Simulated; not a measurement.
La2TeI2 with basis.ecutrho_ratio, kpoints.mp_grid.grid changed

Level of theory: PBE, no spin polarisation, scalar-relativistic; plane waves to 420 eV (PAW set soft_2), k-mesh 9×9×9. These are the settings of the reference run.

Cell:

```cif
data_structure
_symmetry_space_group_name_H-M 'P 1'
_symmetry_Int_Tables_number 1
_cell_length_a 12.0562
_cell_length_b 12.0562
_cell_length_c 12.0562
_cell_angle_alpha 21.825
_cell_angle_beta 21.825
_cell_angle_gamma 21.825
_cell_volume 212.30
loop_
_atom_site_label
_atom_site_type_symbol
_atom_site_fract_x
_atom_site_fract_y
_atom_site_fract_z
_atom_site_occupancy
I1 I 0.27382 0.27382 0.27382 1
I2 I 0.72618 0.72618 0.72618 1
La1 La 0.11686 0.11686 0.11686 1
La2 La 0.88314 0.88314 0.88314 1
Te1 Te 0.50000 0.50000 0.50000 1
```

The reference run of this cell is solved again as a single point with these keys changed:

| key | reference run | changed run |
| --- | --- | --- |
| basis.ecutrho_ratio | not typed | 12 |
| kpoints.mp_grid.grid | [9, 9, 9] | [4, 4, 4] |

Q: How far do the results move?

A: 

```
                                    quantity  reference run  changed run
energy, changed less reference (meV an atom)              0         15.3
                              pressure (GPa)            0.0          0.1
                        largest force (eV/Å)           0.00         0.08
                        gap on the mesh (eV)           0.00         0.00
```

The energy moves by 15 meV an atom (0.08 eV for the cell). It took 8 iterations.

Caveats: a single point, atoms not relaxed again.

Of two timed runs behind this (inputs of 5 atoms), the shorter took 3.9 s of wall time and the longer 1.8 min, on 8 threads of Intel Xeon at 2.7 GHz. For example: PBE cell relaxation, 1.8 min. Launch command: `dft run input.yaml --threads 8 --pin off --max-ram 14336MiB --backend cpu --events-out ev --progress --plain --runs-dir out`. The hosts were shared, so the times are rough. The program was a development build.
